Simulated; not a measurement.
# AlGaN2: the cost of one run

Method: DFT PBE, scalar-relativistic, plane waves, PAW.

18 further runs of the same task are left out: 1 that didn't finish, 17 set aside as unsound or not needed.

## (1) The starting structure

It takes space group P3m1 (No. 156, trigonal). The conventional cell has a = 3.172 Å, b = 3.172 Å, c = 5.143 Å, α = 90.00°, β = 90.00°, γ = 120.00°. Al (site symmetry 3m) has 4 N at 1.91 to 1.92 Å as nearest neighbours. Ga (site symmetry 3m) is surrounded by 4 N at 1.95 to 1.98 Å. N (site symmetry 3m) has 3 Al at 1.92 Å and 1 Ga at 1.98 Å as nearest neighbours. N (site symmetry 3m) has 1 Al at 1.91 Å and 3 Ga at 1.95 Å as nearest neighbours.

Coordinates:

```cif
data_structure
_symmetry_space_group_name_H-M 'P 1'
_symmetry_Int_Tables_number 1
_cell_length_a 3.1721
_cell_length_b 3.1721
_cell_length_c 5.1428
_cell_angle_alpha 90.000
_cell_angle_beta 90.000
_cell_angle_gamma 120.000
_cell_volume 44.82
loop_
_atom_site_label
_atom_site_type_symbol
_atom_site_fract_x
_atom_site_fract_y
_atom_site_fract_z
_atom_site_occupancy
Al1 Al 0.00000 0.00000 0.99927 1
Ga1 Ga 0.66667 0.33333 0.49724 1
N1 N 0.66667 0.33333 0.11170 1
N2 N 0.00000 0.00000 0.62818 1
```

It goes back to an entry of the Materials Project, which need not be the stable form.

This cell was relaxed beforehand with the same method: volume 11.20 Å³/atom, gap on the mesh 2.69 eV.

## (2) Plan of the line

The energy is mapped over the lattice constants a and c of the conventional cell.

- lattice constant a (and b): 7 values from 2.950 to 3.394 Å
- lattice constant c: 7 values from 4.731 to 5.554 Å

Nothing else is relaxed (fractional coordinates fixed). Energies count from the relaxed crystal. Points are written as (first, second).

## (3) The run at (3.098 Å, 4.731 Å)

File input.yaml:

```yaml
crystal:
  lattice:
    - [3.0981, 0.0, 0.0]
    - [-1.54905, 2.6830333035, 0.0]
    - [0.0, 0.0, 4.7313]
  atoms:
    - { symbol: Al, position: [0.0, 0.0, 0.9992699355] }
    - { symbol: Ga, position: [0.6666666667, 0.3333333333, 0.4972431078] }
    - { symbol: "N", position: [0.6666666667, 0.3333333333, 0.1117038913] }
    - { symbol: "N", position: [0.0, 0.0, 0.6281830753] }
basis:
  ecutwfc: 520.0
kpoints:
  mp_grid: { grid: [12, 12, 6] }
hamiltonian:
  xc: pbe
scf:
  occupations: { method: gaussian, width: 0.05 }
output:
  forces: true
  stress: true
  eigenvalues: true
```

Started as:

```console
> dft run input.yaml --threads 1 --pin off --max-ram 2048MiB --backend cpu --events-out ev --progress --plain --runs-dir out
```

**Question.** How long does this run take on 1 thread of Arm Neoverse V1, shared host, and how much memory does it need?

About 8.5 s, with a peak of 0.38 GiB.
